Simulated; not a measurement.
Runs of the program on GaGeTe. Symmetry: R-3m, No. 166, trigonal system. The conventional cell has a = 4.072 Å, b = 4.072 Å, c = 36.015 Å, α = 90.00°, β = 90.00°, γ = 120.00°. Te (site symmetry 3m) has 3 Ga at 2.67 Å as nearest neighbours. Ge (site symmetry 3m) has 1 Ga at 2.44 Å and 3 Ge at 2.48 Å as nearest neighbours. Ga (site symmetry 3m) is surrounded by 1 Ge at 2.44 Å and 3 Te at 2.67 Å. The cell is a database's computed one.

```csv
task,level,potentials or basis,cutoff (eV),smearing,basis error allowed,gap on the mesh (eV),pressure (GPa),largest force (eV/Å)
band structure,LDA,"all-electron LAPW, scalar-relativistic",299,fermi-dirac 0.05 eV,0.002 eV/atom,(b),(a),0.13
band structure,r2SCAN,"all-electron LAPW, scalar-relativistic",299,fermi-dirac 0.05 eV,0.002 eV/atom,0.60,-0.1,(c)
dielectric tensor,PBEsol,all-electron PAW datasets made for the crystal,340,fixed,-,0.22,-,-
band structure,PBEsol,"all-electron LAPW, scalar-relativistic",299,fermi-dirac 0.05 eV,0.002 eV/atom,0.22,-0.6,0.03
```

Alike in all rows: no spin polarisation; cell as given; k mesh 8 × 8 × 8.

Q: Estimate the missing entries.

A: (a) -2.1; (b) 0.11; (c) 0.01.

Caveats: spin-orbit coupling is left out, which moves the levels of the heavy elements.

A k mesh can miss the band edges, and the runs leave out spin-orbit coupling on Ga, Ge, Te.

Not every run made on this cell is shown here.

Timing: 4 timed runs behind this (inputs of 6 atoms) took 21 s to 49 min of wall time each, on 4 threads of AMD EPYC (Zen 3) or AMD EPYC 9R45 (Zen 5). Among them: LDA band structure, 21 s; PBEsol band structure, 21 s; r2SCAN band structure, 23 s. The times give a sense of scale, and aren't a controlled comparison. The hosts were shared with other jobs. The program was a development build.
